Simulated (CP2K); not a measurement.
Runs of CP2K 2026.2 on Os. Symmetry: P6_3/mmc, No. 194, hexagonal system. The conventional cell has a = 2.734 Å, b = 2.734 Å, c = 4.320 Å, α = 90.00°, β = 90.00°, γ = 120.00°. Os (site symmetry -6m2) has 12 Os at 2.68 to 2.73 Å as nearest neighbours. 

```tsv
task	level	potentials or basis	cell	k mesh	smearing	EPS_DEFAULT	NGRIDS	EXTRAPOLATION	basis sets	potentials	gap on the mesh (eV)	pressure (GPa)	relaxed volume (Å³/atom)	largest force (eV/Å)
relaxation of cell and atoms	LDA	GTH_POTENTIALS Os GTH-PADE-q16; TZVP-MOLOPT-PBE-GTH basis	relaxed	9 × 9 × 5	fermi-dirac 0.0259 eV	1.0E-9	5	USE_PREV_P	Os TZVP-MOLOPT-PBE-GTH-q16	Os GTH-PADE-q16 of GTH_POTENTIALS	none	0.0	13.15	-
band structure	LDA	GTH_POTENTIALS Os GTH-PADE-q16; TZVP-MOLOPT-PBE-GTH basis	as given	11 × 11 × 6	fermi-dirac 0.05 eV	1.0E-9	5	-	Os TZVP-MOLOPT-PBE-GTH-q16	Os GTH-PADE-q16 of GTH_POTENTIALS	none	-29.8	-	-
single point	PBE	POTENTIAL_UZH Os GTH-PBE-q16; TZVP-MOLOPT-PBE-GTH basis	as given	11 × 11 × 6	fermi-dirac 0.05 eV	1.0E-10	4	-	Os TZVP-MOLOPT-PBE-GTH-q16	Os GTH-PBE-q16 of POTENTIAL_UZH	none	(b)	-	-
band structure	PBEsol	POTENTIAL_UZH Os GTH-PBE-q16; TZVP-MOLOPT-PBE-GTH basis	as given	11 × 11 × 6	fermi-dirac 0.1 eV	1.0E-9	5	-	Os TZVP-MOLOPT-PBE-GTH-q16	Os GTH-PBE-q16 of POTENTIAL_UZH	none	-2.9	-	-
band structure	TB-mBJ	POTENTIAL_UZH Os GTH-PBE-q16; TZVP-MOLOPT-PBE-GTH basis	as given	11 × 11 × 6	fermi-dirac 0.0259 eV	1.0E-9	5	-	Os TZVP-MOLOPT-PBE-GTH-q16	Os GTH-PBE-q16 of POTENTIAL_UZH	none	-	-	-
band structure	PBE	POTENTIAL_UZH Os GTH-PBE-q16; TZVP-MOLOPT-PBE-GTH basis	as given	11 × 11 × 6	fermi-dirac 0.01 eV	1.0E-9	4	-	Os TZVP-MOLOPT-PBE-GTH-q16	Os GTH-PBE-q16 of POTENTIAL_UZH	none	6.8	-	-
band structure	PBE	POTENTIAL_UZH Os GTH-PBE-q16; TZVP-MOLOPT-PBE-GTH basis	as given	11 × 11 × 6	fermi-dirac 0.0259 eV	1.0E-9	5	-	Os TZVP-MOLOPT-PBE-GTH-q16	Os GTH-PBE-q16 of POTENTIAL_UZH	none	6.8	-	-
relaxation of cell and atoms	PBE	POTENTIAL_UZH Os GTH-PBE-q16; TZVP-MOLOPT-PBE-GTH basis	relaxed	9 × 9 × 5	fermi-dirac 0.1 eV	1.0E-9	4	USE_PREV_P	Os TZVP-MOLOPT-PBE-GTH-q16	Os GTH-PBE-q16 of POTENTIAL_UZH	none	0.0	-	0.01
relaxation of cell and atoms	PBEsol	POTENTIAL_UZH Os GTH-PBE-q16; TZVP-MOLOPT-PBE-GTH basis	relaxed	9 × 9 × 5	fermi-dirac 0.05 eV	1.0E-9	4	USE_PREV_P	Os TZVP-MOLOPT-PBE-GTH-q16	Os GTH-PBE-q16 of POTENTIAL_UZH	none	0.0	13.87	0.01
band structure	r2SCAN	POTENTIAL_UZH Os GTH-SCAN-q16; TZVP-MOLOPT-SCAN-GTH basis	as given	11 × 11 × 6	fermi-dirac 0.0259 eV	1.0E-10	5	-	Os TZVP-MOLOPT-SCAN-GTH-q16	Os GTH-SCAN-q16 of POTENTIAL_UZH	none	(a)	-	-
```

Alike in all rows: no spin polarisation.

Problem. Fill in the values left out.

Solution. (a) -1.8; (b) 6.9.

Caveats: the basis of atomic orbitals isn't converged, which shifts pressures, moduli and gaps; the potentials were made for another functional, which shifts forces and pressure (some runs); the printed path begins after the first move (some runs); the pressure on the cell as given is tens of GPa (some runs); this is a model potential without an energy functional, so only levels have meaning (some runs); more than 0.5 GPa of stress was left at the end, so the final cell isn't listed (some runs).

A k mesh can miss the band edges, and the runs leave out spin-orbit coupling on Os.

A gap of «none» marks a metal or a gap under the smearing width.

Not every run made on this cell is shown here.

Timing: 10 timed runs behind this (inputs of 2 atoms) took 49 s to 6.1 min of wall time each (median 97 s), on 1 to 2 threads of Arm Neoverse V1 or Arm Neoverse V2. For example: PBE band structure (2 runs), 49 s each on 2 threads; LDA band structure, 52 s on 2 threads; PBE single point, 97 s on one thread; r2SCAN band structure, 2 min on 2 threads; PBEsol cell relaxation, 3.5 min on 2 threads; LDA cell relaxation, 6.1 min on 2 threads. Launch command of the longest: `OMP_NUM_THREADS=2 cp2k.psmp -i os_vcrelax.inp -o os_vcrelax.out`. The times give a sense of scale, and aren't a controlled comparison. The hosts were shared with other jobs, which can slow a run.
